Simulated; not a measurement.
# MnAlGe (P4/nmm): reference runs

Reference runs on MnAlGe: the cell as given and a disturbed copy.

Everything below comes from runs of the program. Logs are shortened: lines on timing, memory, paths and dates and some standing lists are left out, and cuts for length are marked.

## 1. Starting point

It takes space group P4/nmm (No. 129, tetragonal). Conventional cell: a = 3.914 Å, b = 3.914 Å, c = 5.933 Å, α = 90.00°, β = 90.00°, γ = 90.00°. Around Ge (site symmetry 4mm) lie 4 Mn at 2.57 Å and 5 Al at 2.65 to 2.77 Å. Around Mn (site symmetry -4m2) lie 4 Al at 2.54 Å and 4 Ge at 2.57 Å and 4 Mn at 2.77 Å. Al (site symmetry 4mm) has 4 Mn at 2.54 Å and 5 Ge at 2.65 to 2.77 Å as nearest neighbours.

## 2. Single point, PBEsol, collinear spin, ferromagnetic start

input.yaml

```yaml
crystal:
  lattice:
    - [3.914, 0.0, 0.0]
    - [0.0, 3.914, 0.0]
    - [0.0, 0.0, 5.933]
  atoms:
    - { symbol: Ge, position: [0.0, 0.5, 0.72] }
    - { symbol: Ge, position: [0.5, 0.0, 0.28] }
    - { symbol: Mn, position: [0.5, 0.5, 0.0], spin: 4.0 }
    - { symbol: Mn, position: [0.0, 0.0, 0.0], spin: 4.0 }
    - { symbol: Al, position: [0.0, 0.5, 0.273] }
    - { symbol: Al, position: [0.5, 0.0, 0.727] }
hamiltonian:
  xc: pbesol
  pseudopotentials: { kind: paw }
magnetization:
  spin_polarized: true
kpoints:
  mp_grid: { grid: [7, 7, 5] }
scf:
  occupations: { method: fermi_dirac, width: 0.05 }
output:
  forces: true
  stress: true
  eigenvalues: true
```

Potentials or basis: built-in PAW.

Run with:

```bash
> dft run input.yaml --threads 2 --pin off --max-ram 5632MiB --backend cpu --events-out ev --progress --plain --runs-dir out
```

Log:

```text
Warning: RAYON_NUM_THREADS=2 ignored (pool sized by the plan → 2); use --threads N
Engine: dft, aarch64-unknown-linux-gnu
Pseudopotentials: kind: paw
Pseudopotential: Ge, paw, valence charge 14, recommended cutoff 420 eV (normal), Ge.paw
Pseudopotential: Mn, paw, valence charge 15, recommended cutoff 420 eV (normal), Mn.paw
Pseudopotential: Al, paw, valence charge 3, recommended cutoff 420 eV (normal), Al.paw
Functional definition: PBEsol
  exchange = pbesol_x
  correlation = pbesol_c
Crystal: 6 atoms, lattice volume = 90.890 Å³
Basis set: ecut = 420 eV, 1787 PW (Γ), exchange–correlation on 54×54×80 points (8 copies of the dense FFT grid, shifted against one another)
Bands: 44, of which v1, the nominal top of the filled ones, is band 32 counted from 1 (31 counted from 0)
Symmetry: 16 space group operations
Space group: P4/nmm (ITA 129), of the structure as read, at distance tolerance 4.5e-5 Å
Magnetic group: BNS 129.411 (UNI 1071), of the structure as read, at distance tolerance 4.5e-5 Å
k-points: 30 of 245
Non-local potential: Ge, projectors of the file, l = 0: 2, l = 1: 2, l = 2: 3, l = 3: 1
Non-local potential: Mn, projectors of the file, l = 0: 3, l = 1: 2, l = 2: 3, l = 3: 1
Non-local potential: Al, projectors of the file, l = 0: 2, l = 1: 2, l = 2: 1
PAW form: soft (Blöchl's): semilocal exchange-correlation on the pseudo side does not see the compensation charge
PAW frozen core: Ge, regenerated for the run's functional, and the local potential with it (the file was generated under x = pbe(κ = 0.804, μ = 0.2195149727645171), c = pbe(β = 0.06672455060314922))
PAW frozen core: Mn, regenerated for the run's functional, and the local potential with it (the file was generated under x = pbe(κ = 0.804, μ = 0.2195149727645171), c = pbe(β = 0.06672455060314922))
PAW frozen core: Al, regenerated for the run's functional, and the local potential with it (the file was generated under x = pbe(κ = 0.804, μ = 0.2195149727645171), c = pbe(β = 0.06672455060314922))
PAW one-centre angular grid: Ge, 590 points (default); XC on 64 Gauss nodes
PAW one-centre angular grid: Mn, 590 points (default); XC on 64 Gauss nodes
PAW one-centre angular grid: Al, 110 points (default); XC on 64 Gauss nodes
Initial density: superposition of atomic densities (chi_scale 0.1, normalization cell)
Starting moments: Σ|m| = 8 μB on 2 of 6 sites
Initial wavefunctions: pseudopotential atomic-orbital guess
Functional: x = pbesol(κ = 0.804, μ = 0.12345679012345678), c = pbesol(β = 0.046)
SCF iter   1: F=—  HF=-17295.694912 eV  |F-HF|=—  |Δ(HF+E_count)|=         —  Δρ=1.26e-1 (↑1.26e-1 ↓8.68e-2)  dr2=3.57e0  dr2_m=9.10e0  M=3.429 μB ∫|m|=4.118 μB  β_m=0.30  ethr=3.10e-3  ⟨swp⟩=6.9  Hψ=10227  notcnv=0  defer=5
Mixer restart at iter 1: flushing history
preconditioner: auto → Kerker (q_TF=auto, 2.573 Å⁻¹)  [metal: Δε(μ)=0.027 eV  Ē_g=15.784 eV  σ=0.050 eV  W_gap=0.13  n_scr=28 (ndim 8)  ℏωp=27.0 eV  f_vac=0.000  D(μ)=3.32/eV (n_scr^D=28)]
spin=Collinear: Kerker preconditioning applied to the charge; magnetization (m = ρ↑ − ρ↓) channel mixes plain (no charge-response kernel on spin).
SCF iter   2: F=—  HF=-17294.052468 eV  |F-HF|=—  |Δ(HF+E_count)|=    1.64e0  Δρ=7.42e-2 (↑6.95e-2 ↓7.42e-2)  dr2=2.86e0  dr2_m=4.11e0  M=3.460 μB ∫|m|=4.176 μB  β_m=0.56  ethr=3.10e-3  ⟨swp⟩=2.0  Hψ=3867  notcnv=0  defer=193
SCF iter   3: F=—  HF=-17295.322741 eV  |F-HF|=—  |Δ(HF+E_count)|=    1.27e0  Δρ=3.25e-2 (↑3.25e-2 ↓2.34e-2)  dr2=1.56e0  dr2_m=5.50e-1  M=3.271 μB ∫|m|=3.813 μB  β_m=0.64  ethr=3.10e-3  ⟨swp⟩=3.0  Hψ=4612  notcnv=0  defer=193
SCF iter   4: F=—  HF=-17294.895145 eV  |F-HF|=—  |Δ(HF+E_count)|=   4.28e-1  Δρ=9.74e-3 (↑9.74e-3 ↓6.15e-3)  dr2=8.92e-1  dr2_m=5.85e-3  M=3.250 μB ∫|m|=3.705 μB  β_m=0.71  ethr=2.43e-3  ⟨swp⟩=2.2  Hψ=3829  notcnv=0  defer=188
SCF iter   5: F=—  HF=-17294.698655 eV  |F-HF|=—  |Δ(HF+E_count)|=   1.96e-1  Δρ=1.44e-2 (↑3.85e-3 ↓1.44e-2)  dr2=2.71e-1  dr2_m=2.78e-2  M=3.397 μB ∫|m|=3.792 μB  β_m=0.86  ethr=1.39e-3  ⟨swp⟩=2.8  Hψ=3857  notcnv=0  defer=188
SCF iter   6: F=—  HF=-17294.791360 eV  |F-HF|=—  |Δ(HF+E_count)|=   9.27e-2  Δρ=3.75e-3 (↑1.55e-3 ↓3.75e-3)  dr2=1.97e-2  dr2_m=1.71e-3  M=3.427 μB ∫|m|=3.883 μB  β_m=0.85  ethr=4.23e-4  ⟨swp⟩=3.5  Hψ=5173  notcnv=0  defer=184
SCF iter   7: F=—  HF=-17294.791760 eV  |F-HF|=—  |Δ(HF+E_count)|=   4.00e-4  Δρ=3.36e-3 (↑2.15e-3 ↓3.36e-3)  dr2=3.36e-2  dr2_m=3.77e-4  M=3.450 μB ∫|m|=3.940 μB  β_m=0.85  ethr=3.08e-5  ⟨swp⟩=2.1  Hψ=5058  notcnv=0  defer=184
SCF iter   8: F=—  HF=-17294.789872 eV  |F-HF|=—  |Δ(HF+E_count)|=   1.89e-3  Δρ=4.48e-4 (↑4.48e-4 ↓3.23e-4)  dr2=7.04e-4  dr2_m=5.30e-6  M=3.448 μB ∫|m|=3.928 μB  β_m=0.93  ethr=3.08e-5  ⟨swp⟩=2.0  Hψ=3796  notcnv=0  defer=179
SCF iter   9: F=—  HF=-17294.789818 eV  |F-HF|=—  |Δ(HF+E_count)|=   5.39e-5  Δρ=9.25e-5 (↑9.25e-5 ↓8.82e-5)  dr2=5.17e-5  dr2_m=5.14e-8  M=3.449 μB ∫|m|=3.930 μB  β_m=0.96  ethr=1.10e-6  ⟨swp⟩=1.5  Hψ=2905  notcnv=0  defer=179
SCF iter  10: F=—  HF=-17294.789802 eV  |F-HF|=—  |Δ(HF+E_count)|=   1.62e-5  Δρ=4.34e-5 (↑1.13e-5 ↓4.34e-5)  dr2=3.62e-6  dr2_m=3.40e-7  M=3.449 μB ∫|m|=3.930 μB  β_m=0.98  ethr=8.07e-8  ⟨swp⟩=2.0  Hψ=2926  notcnv=0  defer=179
SCF iter  11: F=—  HF=-17294.789802 eV  |F-HF|=—  |Δ(HF+E_count)|=   1.49e-7  Δρ=3.21e-6 (↑3.21e-6 ↓3.15e-6)  dr2=5.68e-8  dr2_m=1.44e-9  M=3.449 μB ∫|m|=3.930 μB  β_m=0.99  ethr=5.66e-9  ⟨swp⟩=2.0  Hψ=3157  notcnv=0  defer=179
SCF iter  12: F=—  HF=-17294.789802 eV  |F-HF|=—  |Δ(HF+E_count)|=   1.77e-8  Δρ=5.34e-6 (↑5.13e-6 ↓5.34e-6)  dr2=1.31e-7  dr2_m=1.01e-10  M=3.449 μB ∫|m|=3.930 μB  β_m=0.99  ethr=8.88e-11  ⟨swp⟩=3.0  Hψ=5006  notcnv=0  defer=179
SCF iter  13: F=—  HF=-17294.789802 eV  |F-HF|=—  |Δ(HF+E_count)|=   2.21e-9  Δρ=4.37e-7 (↑4.37e-7 ↓2.92e-7)  dr2=5.13e-10  dr2_m=1.43e-11  M=3.449 μB ∫|m|=3.930 μB  β_m=1.00  ethr=8.88e-11  ⟨swp⟩=2.0  Hψ=3295  notcnv=0  defer=179
SCF iter  14: F=-17294.789802 eV  HF=-17294.789802 eV  |F-HF|=1.22e-9  |Δ(HF+E_count)|=  3.64e-11  Δρ=5.75e-7 (↑4.23e-7 ↓5.75e-7)  dr2=1.33e-9  dr2_m=5.87e-12  M=3.449 μB ∫|m|=3.930 μB  ethr=1.00e-12  ⟨swp⟩=7.4  Hψ=9379  notcnv=0
SCF 1 converged in 14 iterations: F = -17294.789802 eV  dr2 = 1.33e-9
SCF converged after 14 iterations
Magnetization: 3.4491 μB (33.7246 up, 30.2754 down)
Absolute magnetization: 3.9331 μB (∫|ρ↑−ρ↓|, with the PAW one-centre terms)
Spin contamination: 0.1133 ħ² per cell (⟨S²⟩ above its minimum at these occupations)
Per-site moments (μB) at R_I (Å): [(-0.04789603720766718, 1.0588937941495833), (-0.04789603720766729, 1.0588937941495833), (1.7489770908205287, 1.0478885392523871), (1.7489770908205298, 1.0478885392523871), (-0.022167290181610587, 1.0478885392523871), (-0.022167290181610476, 1.0478885392523871)]
Free energy (F): -17294.789802 eV
Harris-Foulkes:  -17294.789802 eV  (|F-HF|=1.22e-9)
Internal energy: -17294.763589 eV  (E = F + TS)
E sigma→0 (E₀):  -17294.776695 eV
Entropy (-TS):   -0.026213 eV (-4.369 meV/atom)
Fermi energy:    12.180790 eV
--- Per-component energies (eV) ---
  E_band       = -706.064456
  E_kinetic    = 888.784959
  E_local      = -10167.168308  (includes V_loc(G=0)·N_el)
  E_nonlocal   = 1346.515103
  E_hartree    = 4471.004773
  E_xc         = -458.396176
  E_vxc        = -483.236929  (∫ρ·V_xc dr)
  E_paw        = -7410.273495  (= ΣΔE_a)
  E_vpaw       = -1232.965865  (= ΣTr[D̂ρ^β])
  E_aug_tail   = 0.000427  (compensation charges beyond the density's cutoff)
  E_ewald      = -5967.444322
  E_core_change = 2.213451  (= ΣΔE_core)
  E_smearing   = -0.026213  (= −TS)
  E_closure    = 0.000000  (closes the sum)
  Σ components = -17294.789802   (vs F -17294.789802, Δ=0.00e0)
--- Forces (eV/Å), atoms counted from 1 ---
  atom   1  Ge     0.00000000     0.00000000     0.03977301
  atom   2  Ge     0.00000000     0.00000000    -0.03977301
  atom   3  Mn     0.00000000     0.00000000     0.00000000
  atom   4  Mn     0.00000000     0.00000000     0.00000000
  atom   5  Al     0.00000000     0.00000000     0.75858004
  atom   6  Al     0.00000000     0.00000000    -0.75858004
  max |Σ_I F_I| component: 0.00e0 eV/Å
--- Stress (GPa, compression-positive) ---
       -4.806191       0.000000       0.000000
        0.000000      -4.806191       0.000000
        0.000000       0.000000      -7.063227
  P = ⅓ Tr σ = -5.5585 GPa (-55.585 kbar)
--- Band table (eV; the first three rows and the last of 60) ---
  k-point 0 ↑: bands = ["-67.5702", "-67.5434", "-36.5575", "-36.5575", "-36.4338", "-36.4338", "-36.3891", "-36.3590", "-12.2939", "-12.2895", "-12.2886", "-12.2854", "-12.2476", "-12.2476", "-12.2415", "-12.2415", "-12.2359", "-12.2304", "0.1840", "2.9509", "5.7893", "6.8968", "8.4302", "8.4302", "9.3190", "9.6509", "9.6509", "10.4407", "10.5228", "10.7976", "10.8447", "10.8447", "11.3992", "12.6152", "12.8945", "14.9266", "14.9266", "15.4800", "16.1322", "16.1371", "16.3351", "16.3351", "17.3533", "18.9783"]
  k-point 1 ↑: bands = ["-67.5702", "-67.5434", "-36.5575", "-36.5575", "-36.4338", "-36.4338", "-36.3891", "-36.3590", "-12.2934", "-12.2893", "-12.2891", "-12.2857", "-12.2477", "-12.2477", "-12.2415", "-12.2415", "-12.2356", "-12.2305", "0.3437", "2.4347", "6.2431", "7.1411", "8.3086", "8.3086", "9.3198", "9.9279", "9.9279", "10.3248", "10.4461", "10.5710", "10.8469", "10.8469", "11.3991", "12.6152", "13.5156", "14.0255", "14.0255", "15.0452", "15.4500", "16.4145", "16.8212", "17.4567", "17.4567", "19.1897"]
  k-point 2 ↑: bands = ["-67.5702", "-67.5434", "-36.5575", "-36.5575", "-36.4338", "-36.4338", "-36.3891", "-36.3590", "-12.2921", "-12.2904", "-12.2887", "-12.2863", "-12.2477", "-12.2477", "-12.2414", "-12.2414", "-12.2352", "-12.2307", "0.8111", "1.5580", "6.6142", "7.8704", "8.1639", "8.1639", "9.3210", "9.9606", "10.1861", "10.3899", "10.3899", "10.6549", "10.8716", "10.8716", "11.3989", "12.6152", "13.0824", "13.0824", "14.0971", "14.5592", "14.5868", "16.5994", "16.6217", "18.9879", "18.9879", "19.7308"]
  k-point 29 ↓: bands = ["-65.6636", "-65.6622", "-34.7119", "-34.7052", "-34.5537", "-34.5470", "-34.5458", "-34.5442", "-12.3083", "-12.3082", "-12.2887", "-12.2886", "-12.2586", "-12.2583", "-12.2530", "-12.2527", "-12.2392", "-12.2390", "3.2943", "3.4257", "6.1789", "6.5648", "6.8528", "7.7283", "7.8042", "8.3443", "10.1604", "10.2413", "10.8795", "10.9880", "12.3125", "12.4590", "12.8838", "12.9360", "14.0258", "14.0934", "14.6683", "14.9526", "16.4108", "16.7728", "17.6688", "18.0529", "19.5253", "19.9400"]
```

Run time: 11 s. Hardware: 2 threads of Arm Neoverse V2, shared host; peak memory 0.5 GiB.

What came out:

```
Free energy            : -17294.7898 eV
Pressure               : -5.6 GPa
Largest force          : 0.759 eV/Å
Band gap on the k mesh : none (metal or under the smearing width)
Net moment             : 3.45 μB per cell
Absolute moment        : 3.93 μB per cell
Site moments           : Ge -0.05; Mn +1.75; Al -0.02 μB
```

Forces in eV/Å, atoms in the order of the input:
```
Ge   0.000  0.000  0.040
Ge   0.000  0.000 -0.040
Mn   0.000  0.000  0.000
Mn   0.000  0.000  0.000
Al   0.000  0.000  0.759
Al   0.000  0.000 -0.759
```

Stress tensor (GPa, compression positive):
```
-4.81  0.00  0.00
 0.00 -4.81  0.00
 0.00  0.00 -7.06
```

Caveat: the PAW data sets come from PBE, with cores solved anew for the run's functional, which leaves a small shift of forces and pressure.

## 3. Single point, PBEsol, collinear spin, ferromagnetic start (atoms moved at random, drawn with an rms of 0.05 Å)

input.yaml

```yaml
crystal:
  lattice:
    - [3.914, 0.0, 0.0]
    - [0.0, 3.914, 0.0]
    - [0.0, 0.0, 5.933]
  atoms:
    - { symbol: Ge, position: [0.004486, 0.504072, 0.730094] }
    - { symbol: Ge, position: [0.501685, 0.001934, 0.278263] }
    - { symbol: Mn, position: [0.49501, 0.506809, 0.001076], spin: 4.0 }
    - { symbol: Mn, position: [-0.003469, -0.016204, 0.004818], spin: 4.0 }
    - { symbol: Al, position: [-0.007129, 0.491657, 0.277729] }
    - { symbol: Al, position: [0.512254, -0.000651, 0.723115] }
hamiltonian:
  xc: pbesol
  pseudopotentials: { kind: paw }
magnetization:
  spin_polarized: true
kpoints:
  mp_grid: { grid: [7, 7, 5] }
scf:
  occupations: { method: fermi_dirac, width: 0.05 }
output:
  forces: true
  stress: true
  eigenvalues: true
  write_density: true
  write_potential: true
  elf: true
  volumetric_format: npy
```

Potentials or basis: built-in PAW.

Run with:

```bash
> dft run input.yaml --threads 2 --pin off --max-ram 5632MiB --backend cpu --events-out ev --progress --plain --runs-dir out
```

Log:

```text
Warning: RAYON_NUM_THREADS=2 ignored (pool sized by the plan → 2); use --threads N
Engine: dft, aarch64-unknown-linux-gnu
[... 90 lines left out ...]
  k-point 1 ↑: bands = ["-67.5434", "-67.5141", "-36.5401", "-36.5245", "-36.4114", "-36.3985", "-36.3645", "-36.3328", "-12.2862", "-12.2814", "-12.2727", "-12.2678", "-12.2416", "-12.2400", "-12.2294", "-12.2285", "-12.2276", "-12.2158", "0.3281", "2.4068", "6.2257", "7.1515", "8.2832", "8.3009", "9.3300", "9.8801", "9.8882", "10.3682", "10.5048", "10.5976", "10.8711", "10.8812", "11.4408", "12.6229", "13.5341", "14.0575", "14.0686", "15.0519", "15.4042", "16.4064", "16.8524", "17.5108", "17.5181", "19.1964"]
  k-point 2 ↑: bands = ["-67.5434", "-67.5141", "-36.5401", "-36.5245", "-36.4114", "-36.3985", "-36.3645", "-36.3328", "-12.2859", "-12.2812", "-12.2730", "-12.2679", "-12.2416", "-12.2400", "-12.2294", "-12.2283", "-12.2275", "-12.2158", "0.7881", "1.5461", "6.5689", "7.8926", "8.1443", "8.1633", "9.3319", "9.9920", "10.2143", "10.3145", "10.3532", "10.6880", "10.8950", "10.9152", "11.4551", "12.6217", "13.1312", "13.1414", "14.1018", "14.5433", "14.5927", "16.6103", "16.6586", "19.0610", "19.0768", "19.7324"]
  k-point 122 ↓: bands = ["-65.6718", "-65.6654", "-34.6889", "-34.6653", "-34.6075", "-34.5854", "-34.5510", "-34.5470", "-12.2988", "-12.2877", "-12.2856", "-12.2748", "-12.2506", "-12.2502", "-12.2387", "-12.2382", "-12.2353", "-12.2233", "2.0757", "2.8520", "5.3769", "5.9842", "8.4260", "8.9581", "9.4678", "9.6811", "10.2357", "10.6734", "11.3036", "11.5057", "12.1628", "12.4715", "12.7512", "12.8510", "13.7038", "13.8292", "14.9404", "15.5558", "16.7068", "17.4328", "17.6420", "18.0782", "18.3776", "18.9332"]
```

rho_z.tsv:

```text
# z_ang	rho[e/angstrom^3]	rho_spin[e/angstrom^3]
# format = dft-planar-average/11
# lattice	3.914000000	0.000000000	0.000000000
# lattice	0.000000000	3.914000000	0.000000000
# lattice	0.000000000	0.000000000	5.933000000
# sites	6
# site	32	0.017558204	1.972937808	4.331647702
# site	32	1.963595090	0.007569676	1.650934379
# site	25	1.937469140	1.983650426	0.006383908
# site	25	-0.013577666	-0.063422456	0.028585194
# site	13	-0.027902906	1.924345498	1.647766157
# site	13	2.004962156	-0.002548014	4.290241295
0.000000	2.286814e0	2.575793e-1
0.148325	2.102973e0	2.440178e-1
0.296650	1.571909e0	1.932680e-1
0.444975	1.002599e0	1.220651e-1
0.593300	6.113539e-1	6.505801e-2
0.741625	4.212320e-1	3.282243e-2
[... 32 lines left out ...]
5.636350	1.429585e0	1.769691e-1
5.784675	1.998172e0	2.353490e-1
```

v_z.tsv:

```text
# z_ang	v_es[eV]	v_tot_up[eV]	v_tot_dn[eV]
# format = dft-planar-average/11
# xc	pbesol
# density_cutoff_ev	1680
# datasets	Ge=:simpson_from_first_knot:soft:shift=-1170623	Mn=:simpson_from_first_knot:soft:shift=-858434	Al=:simpson_from_first_knot:soft:shift=-732380
# lattice	3.914000000	0.000000000	0.000000000
# lattice	0.000000000	3.914000000	0.000000000
# lattice	0.000000000	0.000000000	5.933000000
# sites	6
# site	32	0.017558204	1.972937808	4.331647702
# site	32	1.963595090	0.007569676	1.650934379
# site	25	1.937469140	1.983650426	0.006383908
# site	25	-0.013577666	-0.063422456	0.028585194
# site	13	-0.027902906	1.924345498	1.647766157
# site	13	2.004962156	-0.002548014	4.290241295
0.000000	-1.350790e0	-1.523485e1	-1.489153e1
0.148325	-1.009386e0	-1.479318e1	-1.441579e1
0.296650	2.124126e-1	-1.322124e1	-1.274999e1
0.444975	2.166770e0	-1.075679e1	-1.021660e1
0.593300	4.435063e0	-7.912826e0	-7.404037e0
0.741625	6.163254e0	-5.679795e0	-5.312851e0
[... 32 lines left out ...]
5.636350	6.365367e-1	-1.268145e1	-1.218821e1
5.784675	-7.881400e-1	-1.450634e1	-1.410984e1
```

Wall time 96 s (2 threads of Arm Neoverse V2, shared host); peak memory 0.87 GiB.

Results:

| Property | Result |
| --- | --- |
| Free energy | -17294.7820 eV |
| Pressure | -5.4 GPa |
| Largest force | 0.804 eV/Å |
| Band gap on the k mesh | none (metal or under the smearing width) |
| Net moment | 3.41 μB per cell |
| Absolute moment | 3.85 μB per cell |
| Site moments | Ge -0.04; Mn +1.72, +1.70; Al -0.02 μB |

Forces in eV/Å, atoms in the order of the input:
```
Ge  -0.038 -0.348 -0.338
Ge  -0.178 -0.055  0.102
Mn   0.090 -0.293  0.126
Mn   0.233  0.514 -0.116
Al   0.142  0.007  0.792
Al  -0.248  0.175 -0.565
```

Caveat: the PAW data sets come from PBE, with cores solved anew for the run's functional, which leaves a small shift of forces and pressure.
